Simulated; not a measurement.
# Li₆TeO₆ single point

Input file of the program:

```yaml
crystal:
  lattice:
    - [3.91485487, 2.26024429, 2.29503356]
    - [-3.91485487, 2.26024429, 2.29503356]
    - [0.0, -4.52048859, 2.29503356]
  atoms:
    - { symbol: O, position: [0.9366, 0.2212, 0.3198] }
    - { symbol: O, position: [0.3198, 0.9366, 0.2212] }
    - { symbol: O, position: [0.2212, 0.3198, 0.9366] }
    - { symbol: O, position: [0.0634, 0.7788, 0.6802] }
    - { symbol: O, position: [0.6802, 0.0634, 0.7788] }
    - { symbol: O, position: [0.7788, 0.6802, 0.0634] }
    - { symbol: Li, position: [0.5912, 0.2941, 0.0876] }
    - { symbol: Li, position: [0.0876, 0.5912, 0.2941] }
    - { symbol: Li, position: [0.2941, 0.0876, 0.5912] }
    - { symbol: Li, position: [0.4088, 0.7059, 0.9124] }
    - { symbol: Li, position: [0.9124, 0.4088, 0.7059] }
    - { symbol: Li, position: [0.7059, 0.9124, 0.4088] }
    - { symbol: Te, position: [0.0, 0.0, 0.0] }
  symmetry: { tolerance: 0.0003 }
kpoints:
  mp_grid: { grid: [5, 5, 5], shift: [0, 0, 0] }
  band_path:
    path:
      - [0.0, 0.0, 0.0]
      - [0.5, 0.0, 0.0]
      - [0.5, -0.5, 0.5]
      - [0.33850356, -0.66149644, 0.33850356]
      - [0.33850356, 0.33850356, 0.33850356]
      - [0.0, 0.0, 0.0]
      - [0.5, -0.5, 0.0]
    npoints: 10
magnetization:
  spin_polarized: false
scf:
  occupations: { method: fermi_dirac, width: 0.1457 }
  lower_state_search: "off"
  max_iter: 200
hamiltonian:
  pseudopotentials: { kind: paw }
  xc: r2scan
basis:
  ecutwfc: 500
  fft_grid_basis: typed
output:
  forces: true
  stress: true
  eigenvalues: true
  bader: true
  populations: true
  elf: true
  write_potential: true
  volumetric_format: npy
  dos:
    e_range: [-12, 8]
    de: 0.05
    projected: { site_lists: { Li: [Li], O: [O], Te: [Te] } }
checkpoint:
  read: saved_state
```

The run starts from an earlier solution of this cell. 

Excerpt of what it printed:

```
Free energy (F): -11646.9474 eV
Harris-Foulkes:  -11646.9474 eV  (|F-HF|=7.24e-8)
Internal energy: -11646.9474 eV  (E = F + TS)
E sigma→0 (E₀):  -11646.9474 eV
Entropy (-TS):    0.0000 eV (-0.000 meV/atom)
Fermi energy:    7.0587 eV
--- Forces (eV/Å), atoms counted from 1 ---
  atom   1  O     -0.3729    -0.4332     0.4012
  atom   2  O      0.5616    -0.1063     0.4012
  atom   3  O     -0.1887     0.5395     0.4012
  atom   4  O      0.3729     0.4332    -0.4012
  atom   5  O     -0.5616     0.1063    -0.4012
  atom   6  O      0.1887    -0.5395    -0.4012
  atom   7  Li    -0.0182     0.0076     0.0731
  atom   8  Li     0.0025    -0.0196     0.0731
  atom   9  Li     0.0157     0.0119     0.0731
  atom  10  Li     0.0182    -0.0076    -0.0731
  atom  11  Li    -0.0025     0.0196    -0.0731
  atom  12  Li    -0.0157    -0.0119    -0.0731
  atom  13  Te     0.0000     0.0000     0.0000
--- Stress (GPa, compression-positive) ---
        4.4572       0.0000       0.0000
        0.0000       4.4572       0.0000
        0.0000       0.0000       4.5689
  P = ⅓ Tr σ = 4.4944 GPa (44.944 kbar)
--- Löwdin populations: 13 sites ---
  site symbol       q [e]
     0      O      7.1063
     1      O      7.1063
     2      O      7.1063
     3      O      7.1063
     4      O      7.1063
     5      O      7.1063
     6     Li      2.2456
     7     Li      2.2456
     8     Li      2.2456
     9     Li      2.2456
    10     Li      2.2456
    11     Li      2.2456
    12     Te     13.1882
  spilling = 0.0100 (of n_electrons = 70.0000)
--- Bader charges: 13 sites ---
  site symbol  charge [e]  shift [e]
     0      O     -1.4768     0.0051
     1      O     -1.4768     0.0051
     2      O     -1.4768     0.0051
     3      O     -1.4768     0.0051
     4      O     -1.4768     0.0051
     5      O     -1.4767     0.0051
     6     Li      0.8941     0.0009
     7     Li      0.8941     0.0009
     8     Li      0.8941     0.0009
     9     Li      0.8941     0.0009
    10     Li      0.8941     0.0009
    11     Li      0.8941     0.0009
    12     Te      3.4958     0.0253
```

Absolute energies hang on the potentials; compare differences alone.

Origin: a database entry at a rescaled volume.

Cost: the run behind this (13 atoms in its input) took 1.9 min of wall time on one thread (processor not recorded). The program was a development build.
